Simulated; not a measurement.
Input of a run:

File input.yaml:

```yaml
crystal:
  lattice:
    - [3.639, 0.0, 0.0]
    - [-1.8195, 3.1514664444, 0.0]
    - [0.0, 0.0, 5.868]
  atoms:
    - { symbol: Sn, position: [0.0, 0.0, 0.0] }
    - { symbol: S, position: [0.6666666667, 0.3333333333, 0.75] }
    - { symbol: S, position: [0.3333333333, 0.6666666667, 0.25] }
kpoints:
  mp_grid: { grid: [8, 8, 5] }
scf:
  occupations: { method: fermi_dirac, width: 0.05 }
hamiltonian:
  xc: pbe
  pseudopotentials: { kind: all_electron, lapw: { basis_error: 0.001 } }
output:
  forces: true
  stress: true
  eigenvalues: true
  populations: true
```

Potentials or basis: all-electron LAPW, scalar-relativistic.

Run with:

```sh
$ dft run input.yaml --threads 2 --pin off --max-ram 6144MiB --backend cpu --events-out ev --progress --plain --runs-dir out
```

(1) Predict the band gap on the k mesh.

(2) Estimate the largest force.

(3) Estimate the Loewdin charges.

Answers

(1) 1.47 eV, indirect (least direct gap 1.95 eV).

(2) 0.246 eV/Å.

(3) Sn +0.76; S -0.31 e.

Caveat: spin-orbit coupling is left out, which moves the levels of the heavy elements; an odd mesh through Γ misses points on the zone boundary, where band edges often lie.

The PBE single point behind this (3 atoms in its input) took 8.4 s of wall time on 2 threads of Arm Neoverse V2, with a peak memory of 0.38 GiB. The host was shared with other jobs. The program was a development build.
